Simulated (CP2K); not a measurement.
# Ni (P-1) in CP2K: convergence with rel cutoff ry

Aim: find how far rel cutoff ry must go before the results for Ni settle, at BLYP. This setting moves, with any that are tied to it; all else stays.

All numbers are computed with CP2K 2026.2; they aren't measurements. Logs are shortened: lines on timing, memory, paths and dates and some standing lists are left out, and cuts for length are marked.

## (1) The cell of the first run

The typed cell holds 1 atom: a = 2.470 Å, b = 2.474 Å, c = 2.438 Å, α = 60.92°, β = 59.48°, γ = 59.13°.

The cell isn't the ideal one: cell strained at random at fixed volume.

## (2) With rel cutoff ry 20

Contents of ni_converge.inp:

```
&GLOBAL
  PROJECT ni_converge
  RUN_TYPE ENERGY_FORCE
  PRINT_LEVEL LOW
&END GLOBAL
&FORCE_EVAL
  METHOD QS
  STRESS_TENSOR ANALYTICAL
  &DFT
    BASIS_SET_FILE_NAME BASIS_MOLOPT
    POTENTIAL_FILE_NAME GTH_POTENTIALS
    UKS T
    MULTIPLICITY 3
    &MGRID
      CUTOFF 600
      REL_CUTOFF 20
      NGRIDS 4
    &END MGRID
    &QS
      METHOD GPW
      EPS_DEFAULT 1.0E-9
    &END QS
    &KPOINTS
      SCHEME MONKHORST-PACK 10 10 10
      GAMMA_CENTERED T
      SYMMETRY T
      SYMMETRY_BACKEND SPGLIB
    &END KPOINTS
    &SCF
      SCF_GUESS ATOMIC
      EPS_SCF 1.0E-6
      MAX_SCF 150
      ADDED_MOS 11 13
      CHOLESKY OFF
      EPS_EIGVAL 1.0E-7
      &DIAGONALIZATION ON
        ALGORITHM STANDARD
      &END DIAGONALIZATION
      &MIXING ON
        METHOD BROYDEN_MIXING
        ALPHA 0.2
        BETA 1.5
        NBUFFER 10
      &END MIXING
      &SMEAR ON
        METHOD FERMI_DIRAC
        ELECTRONIC_TEMPERATURE [K] 580.226
      &END SMEAR
    &END SCF
    &XC
      &XC_FUNCTIONAL BLYP
      &END XC_FUNCTIONAL
    &END XC
    &PRINT
      &KPOINTS ON
      &END KPOINTS
      &MULLIKEN ON
      &END MULLIKEN
      &MO ON
        ENERGIES T
        OCCUPATION_NUMBERS T
        &EACH
          QS_SCF 0
        &END EACH
        ADD_LAST NUMERIC
      &END MO
    &END PRINT
  &END DFT
  &SUBSYS
    &CELL
      A 2.4696228749 0.0000000000 0.0000000000
      B 1.2697118817 2.1238164827 0.0000000000
      C 1.2383877761 0.6404467040 2.0003750263
      PERIODIC XYZ
    &END CELL
    &COORD
      SCALED
      Ni  -0.0081330000 0.0017600000 0.0084000000
    &END COORD
    &KIND Ni
      BASIS_SET DZVP-MOLOPT-SR-GTH-q18
      POTENTIAL GTH-BLYP-q18
      MAGNETIZATION 1.0
    &END KIND
    &PRINT
      &ATOMIC_COORDINATES ON
      &END ATOMIC_COORDINATES
      &CELL ON
      &END CELL
    &END PRINT
  &END SUBSYS
  &PRINT
    &FORCES ON
    &END FORCES
    &STRESS_TENSOR ON
    &END STRESS_TENSOR
  &END PRINT
&END FORCE_EVAL
```

Potentials or basis: GTH_POTENTIALS Ni GTH-BLYP-q18; DZVP-MOLOPT-SR-GTH basis.

Launch:

```bash
> OMP_NUM_THREADS=1 cp2k.psmp -i ni_converge.inp -o ni_converge.out
```

It took 2.9 min on 1 thread of Arm Neoverse V2, shared host; peak memory 0.34 GiB.

What came out:

| Property | Result |
| --- | --- |
| Free energy | -4609.1592 eV |
| Pressure | 21.8 GPa |
| Net moment | 0.71 μB per cell |
| Absolute moment | 0.79 μB per cell |
| Site moments | Ni +0.71 μB |

## (3) With rel cutoff ry 30

ni_converge.inp: that of step 2 with these lines changed.

```diff
@@ -15,3 +15,3 @@
       CUTOFF 600
-      REL_CUTOFF 20
+      REL_CUTOFF 30
       NGRIDS 4
```

Potentials or basis: GTH_POTENTIALS Ni GTH-BLYP-q18; DZVP-MOLOPT-SR-GTH basis.

Launch:

```bash
> OMP_NUM_THREADS=1 cp2k.psmp -i ni_converge.inp -o ni_converge.out
```

Wall time 3 min (1 thread of Arm Neoverse V2, shared host); peak memory 0.34 GiB.

What came out:

| Item | Value |
| --- | --- |
| Free energy | -4609.1658 eV |
| Pressure | 22.0 GPa |
| Net moment | 0.71 μB per cell |
| Absolute moment | 0.79 μB per cell |
| Site moments | Ni +0.71 μB |

## (4) With rel cutoff ry 40

ni_converge.inp: that of step 3 with these lines changed.

```diff
@@ -15,3 +15,3 @@
       CUTOFF 600
-      REL_CUTOFF 30
+      REL_CUTOFF 40
       NGRIDS 4
```

Launch:

```bash
> OMP_NUM_THREADS=1 cp2k.psmp -i ni_converge.inp -o ni_converge.out
```

Wall time 3 min (1 thread of Arm Neoverse V2, shared host); peak memory 0.34 GiB.

Results:

```
Free energy     : -4609.1670 eV
Pressure        : 22.2 GPa
Net moment      : 0.71 μB per cell
Absolute moment : 0.79 μB per cell
Site moments    : Ni +0.71 μB
```

## (5) With rel cutoff ry 50

ni_converge.inp: that of step 4 with these lines changed.

```diff
@@ -15,3 +15,3 @@
       CUTOFF 600
-      REL_CUTOFF 40
+      REL_CUTOFF 50
       NGRIDS 4
```

Launch:

```bash
> OMP_NUM_THREADS=1 cp2k.psmp -i ni_converge.inp -o ni_converge.out
```

Run time: 3.1 min. Hardware: 1 thread of Arm Neoverse V2, shared host; peak memory 0.34 GiB.

Results:

```
Free energy     : -4609.1670 eV
Pressure        : 22.2 GPa
Net moment      : 0.71 μB per cell
Absolute moment : 0.79 μB per cell
Site moments    : Ni +0.71 μB
```

## (6) With rel cutoff ry 60

ni_converge.inp: that of step 5 with these lines changed.

```diff
@@ -15,3 +15,3 @@
       CUTOFF 600
-      REL_CUTOFF 50
+      REL_CUTOFF 60
       NGRIDS 4
```

Potentials or basis: GTH_POTENTIALS Ni GTH-BLYP-q18; DZVP-MOLOPT-SR-GTH basis.

Launch:

```bash
> OMP_NUM_THREADS=1 cp2k.psmp -i ni_converge.inp -o ni_converge.out
```

It took 3.2 min on 1 thread of Arm Neoverse V2, shared host; peak memory 0.34 GiB.

Results (log left out):

| Property | Result |
| --- | --- |
| Free energy | -4609.1670 eV |
| Pressure | 22.2 GPa |
| Net moment | 0.71 μB per cell |
| Absolute moment | 0.79 μB per cell |
| Site moments | Ni +0.71 μB |

## (7) With rel cutoff ry 80

ni_converge.inp: that of step 6 with these lines changed.

```diff
@@ -15,3 +15,3 @@
       CUTOFF 600
-      REL_CUTOFF 60
+      REL_CUTOFF 80
       NGRIDS 4
```

Launch:

```bash
> OMP_NUM_THREADS=1 cp2k.psmp -i ni_converge.inp -o ni_converge.out
```

Wall time 3.5 min (1 thread of Arm Neoverse V2, shared host); peak memory 0.34 GiB.

Results (log left out):

| Item | Value |
| --- | --- |
| Free energy | -4609.1670 eV |
| Pressure | 22.2 GPa |
| Net moment | 0.71 μB per cell |
| Absolute moment | 0.79 μB per cell |
| Site moments | Ni +0.71 μB |

## (8) With rel cutoff ry 100

ni_converge.inp: that of step 7 with these lines changed.

```diff
@@ -15,3 +15,3 @@
       CUTOFF 600
-      REL_CUTOFF 80
+      REL_CUTOFF 100
       NGRIDS 4
```

Potentials or basis: GTH_POTENTIALS Ni GTH-BLYP-q18; DZVP-MOLOPT-SR-GTH basis.

Launch:

```bash
> OMP_NUM_THREADS=1 cp2k.psmp -i ni_converge.inp -o ni_converge.out
```

ni_converge.out:

```text

 CP2K| version string:                                       CP2K version 2026.2
 CP2K| Input file name                                           ni_converge.inp

 GLOBAL| Force Environment number                                              1
 GLOBAL| Basis set file name                                        BASIS_MOLOPT
 GLOBAL| Potential file name                                      GTH_POTENTIALS
 GLOBAL| MM Potential file name                                     MM_POTENTIAL
 GLOBAL| Coordinate file name                                      __STD_INPUT__
 GLOBAL| Method name                                                        CP2K
 GLOBAL| Project name                                                ni_converge
 GLOBAL| Run type                                                   ENERGY_FORCE
 GLOBAL| FFT library                                                       FFTW3
[... 8 lines left out ...]
 GLOBAL| CPU model name                                                  UNKNOWN

 CELL| Volume [angstrom^3]:                                            10.492019
 CELL| Vector a [angstrom]:       2.470     0.000     0.000   |a| =     2.469623
 CELL| Vector b [angstrom]:       1.270     2.124     0.000   |b| =     2.474422
 CELL| Vector c [angstrom]:       1.238     0.640     2.000   |c| =     2.438294
 CELL| Angle (b,c), alpha [degree]:                                    60.917968
 CELL| Angle (a,c), beta  [degree]:                                    59.476539
 CELL| Angle (a,b), gamma [degree]:                                    59.127142
 CELL| Numerically orthorhombic:                                              NO
 CELL| Periodicity                                                           XYZ

 CELL_REF| Volume [angstrom^3]:                                        10.492019
 CELL_REF| Vector a [angstrom     2.470     0.000     0.000   |a| =     2.469623
 CELL_REF| Vector b [angstrom     1.270     2.124     0.000   |b| =     2.474422
 CELL_REF| Vector c [angstrom     1.238     0.640     2.000   |c| =     2.438294
 CELL_REF| Angle (b,c), alpha [degree]:                                60.917968
 CELL_REF| Angle (a,c), beta  [degree]:                                59.476539
 CELL_REF| Angle (a,b), gamma [degree]:                                59.127142
 CELL_REF| Numerically orthorhombic:                                          NO
 CELL_REF| Periodicity                                                       XYZ
[... 9 lines left out ...]
 TOTAL NUMBERS AND MAXIMUM NUMBERS

  Total number of            - Atomic kinds:                                   1
                             - Atoms:                                          1
                             - Shell sets:                                     1
                             - Shells:                                         8
                             - Primitive Cartesian functions:                  6
                             - Cartesian basis functions:                     31
                             - Spherical basis functions:                     26

  Maximum angular momentum of- Orbital basis functions:                        3
                             - Local part of the GTH pseudopotential:          2
                             - Non-local part of the GTH pseudopotential:      3

 MODULE QUICKSTEP: ATOMIC COORDINATES IN ANGSTROM

   Atom Kind Element         X             Y             Z       Z(eff)     Mass
[... 105 lines left out ...]
     3 Broy./Diag. 0.20E+00   11.1     0.05922158      -168.5115653132 -1.38E+00
     4 Broy./Diag. 0.20E+00   11.6     0.01023038      -169.3775866784 -8.66E-01
     5 Broy./Diag. 0.20E+00   11.5     0.05356168      -169.5406859637 -1.63E-01
     6 Broy./Diag. 0.20E+00   12.1     0.00786600      -169.2796862438  2.61E-01
     7 Broy./Diag. 0.20E+00   11.3     0.01323710      -169.3697911594 -9.01E-02
     8 Broy./Diag. 0.20E+00   10.3     0.00224059      -169.3876336495 -1.78E-02
     9 Broy./Diag. 0.20E+00   10.3     0.00162657      -169.4036103724 -1.60E-02
    10 Broy./Diag. 0.20E+00   10.4     0.00085950      -169.3917084965  1.19E-02
    11 Broy./Diag. 0.20E+00   10.3     0.00005803      -169.3854648693  6.24E-03
    12 Broy./Diag. 0.20E+00   10.3     0.00014001      -169.3863439785 -8.79E-04
    13 Broy./Diag. 0.20E+00   10.4     0.00003226      -169.3849765646  1.37E-03
    14 Broy./Diag. 0.20E+00   10.3     0.00000818      -169.3840655227  9.11E-04
    15 Broy./Diag. 0.20E+00   10.3     0.00000901      -169.3839116117  1.54E-04
    16 Broy./Diag. 0.20E+00   10.3     0.00000287      -169.3838471659  6.44E-05
    17 Broy./Diag. 0.20E+00   10.3     0.00000198      -169.3837999643  4.72E-05
    18 Broy./Diag. 0.20E+00   10.3     0.00000093      -169.3837897166  1.02E-05

  *** SCF run converged in    18 steps ***

  Electronic density on regular grids:        -17.9999997314        0.0000002686
  Core density on regular grids:               17.9999999965       -0.0000000035
  Total charge density on r-space grids:        0.0000002651
  Total charge density g-space grids:           0.0000002651

  Overlap energy of the core charge distribution:               0.00000000000000
  Self energy of the core charge distribution:               -261.13917867067585
  Core Hamiltonian energy:                                     73.14327460080983
  Hartree energy:                                              35.55293606759479
  Exchange-correlation energy:                                -16.94038939585668
  Electronic entropic energy:                                  -0.00043231347083
  Fermi energy:                                                 0.51569538440573

  Total energy:                                              -169.38378971662294
  Total energy (extrapolated to T->0):                       -169.38357355988754

 MO| ALPHA EIGENVALUES AND OCCUPATION NUMBERS FOR K POINT 1
 MO|
 MO|  Index      Eigenvalue [a.u.]        Eigenvalue [eV]             Occupation
 MO|      1              -3.375506             -91.852185               1.000000
 MO|      2              -1.823104             -49.609179               1.000000
 MO|      3              -1.816303             -49.424119               1.000000
 MO|      4              -1.815430             -49.400361               1.000000
 MO|      5               0.319191               8.685638               1.000000
 MO|      6               0.413742              11.258501               1.000000
[... 364 lines left out ...]
 MO|     20               3.200811              87.098499               0.000000
 MO|     21               3.267128              88.903087               0.000000
 MO| Sum:                                                               8.003504
 MO| E(Fermi):            0.515695 a.u.         14.032785 eV

 [... the levels of further k-points ...]

  Integrated spin density:                                          0.7111021802
  Integrated absolute spin density:                                 0.7927838484

 !-----------------------------------------------------------------------------!
                     Mulliken Population Analysis

 #  Atom  Element  Kind  Atomic population (alpha,beta) Net charge  Spin moment
       1     Ni       1         9.355551     8.644449    -0.000000     0.711102
 # Total charge and spin        9.355551     8.644449    -0.000000     0.711102

 !-----------------------------------------------------------------------------!

 ENERGY| Total FORCE_EVAL ( QS ) energy [hartree]           -169.383778086707906

 FORCES| Atomic forces [hartree/bohr]
 FORCES|   Atom     x               y               z               |f|
 FORCES|      1 -4.87067298E-04  7.36921384E-05 -2.53274907E-04   5.53907269E-04
 FORCES| Sum    -4.87067298E-04  7.36921384E-05 -2.53274907E-04
 FORCES| Total atomic force                                       5.53907269E-04

 STRESS| Analytical stress tensor [bar]
 STRESS|                        x                   y                   z
 STRESS|      x        2.21262584964E+05  -1.92225630778E+04  -2.70942287121E+03
 STRESS|      y       -1.92225630778E+04   2.11844953744E+05   2.54594796516E+04
 STRESS|      z       -2.70942287121E+03   2.54594796516E+04   2.31884777362E+05
 STRESS| 1/3 Trace                                             2.21664105357E+05
 STRESS| Determinant                                           1.06412138012E+16

 STRESS| Eigenvectors and eigenvalues of the analytical stress tensor [bar]
 STRESS|                        1                   2                   3
 STRESS| Eigenvalues   1.87785649390E+05   2.22332493769E+05   2.54874172910E+05
 STRESS|      x           0.422032984040      0.815891822694      0.395232455704
 STRESS|      y           0.796117323686     -0.124983016431     -0.592094969182
 STRESS|      z          -0.433688099108      0.564535011549     -0.702292569680
```

Wall time 3.5 min (1 thread of Arm Neoverse V2, shared host); peak memory 0.34 GiB.

Results:

```yaml
Free_energy: -4609.1670 eV
Pressure: 22.2 GPa
Net_moment: 0.71 μB per cell
Absolute_moment: 0.79 μB per cell
Site_moments: Ni +0.71 μB
```

## (9) Summary

| rel cutoff ry | energy less the tightest run, at zero smearing (meV/atom) | pressure (GPa) | SCF cycles | CPU time (s) | peak memory (GiB) |
| --- | --- | --- | --- | --- | --- |
| 20 | 7.80 | 21.76 | 18 | 170 | 0.34 |
| 30 | 1.23 | 22.04 | 18 | 180 | 0.34 |
| 40 | 0.03 | 22.16 | 18 | 180 | 0.34 |
| 50 | 0.01 | 22.16 | 18 | 180 | 0.34 |
| 60 | 0.00 | 22.17 | 18 | 190 | 0.34 |
| 80 | 0.00 | 22.17 | 18 | 210 | 0.34 |
| 100 | 0.00 | 22.17 | 18 | 210 | 0.34 |

Against the tightest run, the energy stays within 1 meV/atom from 40 on; the pressure stays within 0.1 GPa from 40 on. The tightest run that finished is the yardstick and may itself not be fully converged.

Caveats: the basis of atomic orbitals isn't converged, which shifts pressures, moduli and gaps.
